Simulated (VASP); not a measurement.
The system is ZrSe3.

```xyz
8
Lattice="5.4109 0.0000 0.0000 0.0000 3.7488 0.0000 -1.2294 0.0000 9.3636" Properties=species:S:1:pos:R:3 pbc="T T T"
Zr    0.7356    0.9372    6.1425
Zr    3.4459    2.8116    3.2211
Se    3.4420    0.9372    5.1875
Se    0.7395    2.8116    4.1762
Se    2.2535    0.9372    1.6293
Se    1.9280    2.8116    7.7344
Se    4.5971    0.9372    1.5825
Se   -0.4156    2.8116    7.7812
```

| Property | Result |
| --- | --- |
| Program | VASP 6.6.1 |
| Task | relaxation of cell and atoms |
| Functional | PBE |
| Dispersion | D3(BJ) |
| Potentials or basis | VASP PAW PBE potentials, release 64 (Zr_sv, Se) |
| Cutoff | 600 eV |
| k mesh | 6 × 8 × 4 |
| Occupations | gaussian, width 0.03 eV |
| Spin | no spin polarisation |

At the start: pressure 0.4 GPa; volume 23.74 Å³/atom.

**Question.** Where does the relaxation end?

**Answer.** Over 32 steps the energy falls by 5.0 meV/atom and the volume is 23.03 Å³/atom (-3.0 %); space group P2_1/m (No. 11, to 0.05 Å).

The path:
| step | energy change (eV) | largest force (eV/Å) | pressure (GPa) | volume (Å³) |
| --- | --- | --- | --- | --- |
| 1 | 0.0000 | 0.4724 | 0.38 | 189.94 |
| 2 | -0.0095 | 0.1895 | -1.35 | 191.49 |
| 3 | -0.0162 | 0.1441 | -0.69 | 190.87 |
| 4 | -0.0285 | 0.0667 | -0.20 | 188.78 |
| 5 | -0.0304 | 0.0806 | 0.10 | 187.59 |
| 6 | -0.0320 | 0.0536 | -0.10 | 187.62 |
| 7 | -0.0322 | 0.0673 | -0.20 | 187.64 |
| 8 | -0.0335 | 0.0559 | -0.08 | 187.14 |
| 9 | -0.0346 | 0.0664 | 0.21 | 185.99 |
| 10 | -0.0356 | 0.0588 | 0.16 | 185.87 |
| 11 | -0.0370 | 0.0644 | 0.02 | 185.51 |
| 12 | -0.0371 | 0.0700 | -0.01 | 185.42 |
| 13 | -0.0379 | 0.0543 | 0.00 | 185.31 |
| 14 | -0.0388 | 0.0478 | 0.03 | 185.01 |
| 15 | -0.0391 | 0.0278 | -0.06 | 185.03 |
| 16 | -0.0392 | 0.0259 | -0.15 | 185.05 |
| 17 | -0.0392 | 0.0192 | -0.12 | 185.04 |
| 18 | -0.0394 | 0.0199 | -0.02 | 184.70 |
| 19 | -0.0394 | 0.0209 | 0.00 | 184.58 |
| 20 | -0.0394 | 0.0242 | 0.08 | 184.35 |
| 21 | -0.0394 | 0.0215 | 0.03 | 184.54 |
| 22 | -0.0394 | 0.0213 | 0.03 | 184.56 |
| 23 | -0.0395 | 0.0190 | 0.01 | 184.51 |
| 24 | -0.0396 | 0.0230 | -0.02 | 184.34 |
| 25 | -0.0397 | 0.0196 | 0.05 | 184.18 |
| 26 | -0.0397 | 0.0194 | 0.06 | 184.19 |
| 27 | -0.0398 | 0.0195 | 0.00 | 184.28 |
| 28 | -0.0398 | 0.0197 | -0.03 | 184.32 |
| 29 | -0.0399 | 0.0124 | 0.00 | 184.27 |
| 30 | -0.0399 | 0.0111 | 0.03 | 184.21 |
| 31 | -0.0399 | 0.0100 | -0.04 | 184.33 |
| 32 | -0.0399 | 0.0056 | -0.02 | 184.28 |

Final structure:
```
Zr Se
1.0
     5.35094    0.00000    0.01358
     0.00000    3.72063    0.00000
    -1.19216    0.00000    9.25293
Zr Se
2 6
Direct
  0.28509 0.25000 0.66121
  0.71491 0.75000 0.33879
  0.76310 0.25000 0.55627
  0.23690 0.75000 0.44373
  0.44723 0.25000 0.17027
  0.55277 0.75000 0.82973
  0.89337 0.25000 0.15990
  0.10663 0.75000 0.84010
```

Run time: the PBE+D3(BJ) cell relaxation behind this (8 atoms in its input) needed 50 min on 4 MPI ranks of Intel Xeon Platinum 8375C (Ice Lake). The command was `mpirun -np 4 vasp_std > vasp.out`. The host was shared, so the time is rough.
